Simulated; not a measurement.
A relaxation computed with an electronic-structure code, from input to last step.

```yaml
crystal:
  lattice:
    - [4.1893, 0.0, 0.0]
    - [0.0, 4.1893, 0.0]
    - [0.0, 0.0, 4.1893]
  atoms:
    - { symbol: K, position: [0.5, 0.5, 0.5] }
    - { symbol: Mn, position: [0.0, 0.0, 0.0], spin: 4.64 }
    - { symbol: F, position: [0.5, 0.0, 0.0] }
    - { symbol: F, position: [0.0, 0.5, 0.0] }
    - { symbol: F, position: [0.0, 0.0, 0.5] }
basis:
  ecutwfc: 420
kpoints:
  mp_grid: { grid: [6, 6, 6] }
hamiltonian:
  xc: pbe
  hubbard: { sites: [{ species: Mn, l: d, u_eff: 3.9 }] }
scf:
  occupations: { method: gaussian, width: 0.02 }
output:
  forces: true
  stress: true
  eigenvalues: true
  populations: true
  write_density: true
  write_potential: true
  elf: true
  volumetric_format: npy
magnetization:
  spin_polarized: true
relax:
  adjacent_minimum: "off"
  f_tol: 0.005
  max_steps: 80
  cell: { stress_tol: 0.05 }
```

```bash
dft run input.yaml --threads 2 --pin off --max-ram 5120MiB --backend cpu --events-out ev --progress --plain --runs-dir out
```

The calculation used an electronic-structure code, DFT PBE+U, scalar-relativistic, plane waves, PAW.

Of 8 frames 8 are shown, positions in Å and forces in eV/Å; the SCF threshold varies from step to step. Steps run on the plane waves of an earlier cell, with a Pulay correction in the pressure. The basis is chosen afresh for the last frame, the zero of the energies, and at times for earlier ones too; energy and pressure step there, also at an unchanged geometry. Here that happened at step 5 (-4 meV/atom, 0.5 GPa); the frames before carry an error of that size.

```xyz
5
Lattice="4.1893 0.0000 0.0000 0.0000 4.1893 0.0000 0.0000 0.0000 4.1893" Properties=species:S:1:pos:R:3:forces:R:3 pbc="T T T" step=1 free_energy_over_end_meV_per_atom=12.04 pressure_GPa=4.29
K     2.0947    2.0947    2.0947    0.0000    0.0000    0.0000
Mn    0.0000    0.0000    0.0000    0.0000    0.0000    0.0000
F     2.0947    0.0000    0.0000    0.0000    0.0000    0.0000
F     0.0000    2.0947    0.0000    0.0000    0.0000    0.0000
F     0.0000    0.0000    2.0947    0.0000    0.0000    0.0000
5
Lattice="4.2447 0.0000 0.0000 0.0000 4.2447 0.0000 0.0000 0.0000 4.2447" Properties=species:S:1:pos:R:3:forces:R:3 pbc="T T T" step=2 free_energy_over_end_meV_per_atom=3.93 pressure_GPa=1.14
K     2.1223    2.1223    2.1223    0.0000    0.0000    0.0000
Mn    0.0000    0.0000    0.0000    0.0000    0.0000    0.0000
F     2.1223    0.0000    0.0000    0.0000    0.0000    0.0000
F     0.0000    2.1223    0.0000    0.0000    0.0000    0.0000
F     0.0000    0.0000    2.1223    0.0000    0.0000    0.0000
5
Lattice="4.2655 0.0000 0.0000 0.0000 4.2655 0.0000 0.0000 0.0000 4.2655" Properties=species:S:1:pos:R:3:forces:R:3 pbc="T T T" step=3 free_energy_over_end_meV_per_atom=3.75 pressure_GPa=0.06
K     2.1327    2.1327    2.1327    0.0000    0.0000    0.0000
Mn    0.0000    0.0000    0.0000    0.0000    0.0000    0.0000
F     2.1327    0.0000    0.0000    0.0000    0.0000    0.0000
F     0.0000    2.1327    0.0000    0.0000    0.0000    0.0000
F     0.0000    0.0000    2.1327    0.0000    0.0000    0.0000
5
Lattice="4.2667 0.0000 0.0000 0.0000 4.2667 0.0000 0.0000 0.0000 4.2667" Properties=species:S:1:pos:R:3:forces:R:3 pbc="T T T" step=4 free_energy_over_end_meV_per_atom=3.78 pressure_GPa=0.00
K     2.1334    2.1334    2.1334    0.0000    0.0000    0.0000
Mn    0.0000    0.0000    0.0000    0.0000    0.0000    0.0000
F     2.1334    0.0000    0.0000    0.0000    0.0000    0.0000
F     0.0000    2.1334    0.0000    0.0000    0.0000    0.0000
F     0.0000    0.0000    2.1334    0.0000    0.0000    0.0000
5
Lattice="4.2667 0.0000 0.0000 0.0000 4.2667 0.0000 0.0000 0.0000 4.2667" Properties=species:S:1:pos:R:3:forces:R:3 pbc="T T T" step=5 free_energy_over_end_meV_per_atom=0.13 pressure_GPa=0.46
K     2.1334    2.1334    2.1334    0.0000    0.0000    0.0000
Mn    0.0000    0.0000    0.0000    0.0000    0.0000    0.0000
F     2.1334    0.0000    0.0000    0.0000    0.0000    0.0000
F     0.0000    2.1334    0.0000    0.0000    0.0000    0.0000
F     0.0000    0.0000    2.1334    0.0000    0.0000    0.0000
5
Lattice="4.2757 0.0000 0.0000 0.0000 4.2757 0.0000 0.0000 0.0000 4.2757" Properties=species:S:1:pos:R:3:forces:R:3 pbc="T T T" step=6 free_energy_over_end_meV_per_atom=0.27 pressure_GPa=0.06
K     2.1379    2.1379    2.1379    0.0000    0.0000    0.0000
Mn    0.0000    0.0000    0.0000    0.0000    0.0000    0.0000
F     2.1379    0.0000    0.0000    0.0000    0.0000    0.0000
F     0.0000    2.1379    0.0000    0.0000    0.0000    0.0000
F     0.0000    0.0000    2.1379    0.0000    0.0000    0.0000
5
Lattice="4.2770 0.0000 0.0000 0.0000 4.2770 0.0000 0.0000 0.0000 4.2770" Properties=species:S:1:pos:R:3:forces:R:3 pbc="T T T" step=7 free_energy_over_end_meV_per_atom=0.31 pressure_GPa=0.00
K     2.1385    2.1385    2.1385    0.0000    0.0000    0.0000
Mn    0.0000    0.0000    0.0000    0.0000    0.0000    0.0000
F     2.1385    0.0000    0.0000    0.0000    0.0000    0.0000
F     0.0000    2.1385    0.0000    0.0000    0.0000    0.0000
F     0.0000    0.0000    2.1385    0.0000    0.0000    0.0000
5
Lattice="4.2770 0.0000 0.0000 0.0000 4.2770 0.0000 0.0000 0.0000 4.2770" Properties=species:S:1:pos:R:3:forces:R:3 pbc="T T T" step=8 free_energy_over_end_meV_per_atom=0.00 pressure_GPa=0.02
K     2.1385    2.1385    2.1385    0.0000    0.0000    0.0000
Mn    0.0000    0.0000    0.0000    0.0000    0.0000    0.0000
F     2.1385    0.0000    0.0000    0.0000    0.0000    0.0000
F     0.0000    2.1385    0.0000    0.0000    0.0000    0.0000
F     0.0000    0.0000    2.1385    0.0000    0.0000    0.0000
```

It took 27 s on 2 threads of Arm Neoverse V1, on a shared host, peak memory 0.45 GiB.

The state reached may not be the lowest one. The cell holds one magnetic atom, so it can only be ferromagnetic; an antiferromagnetic order may lie lower.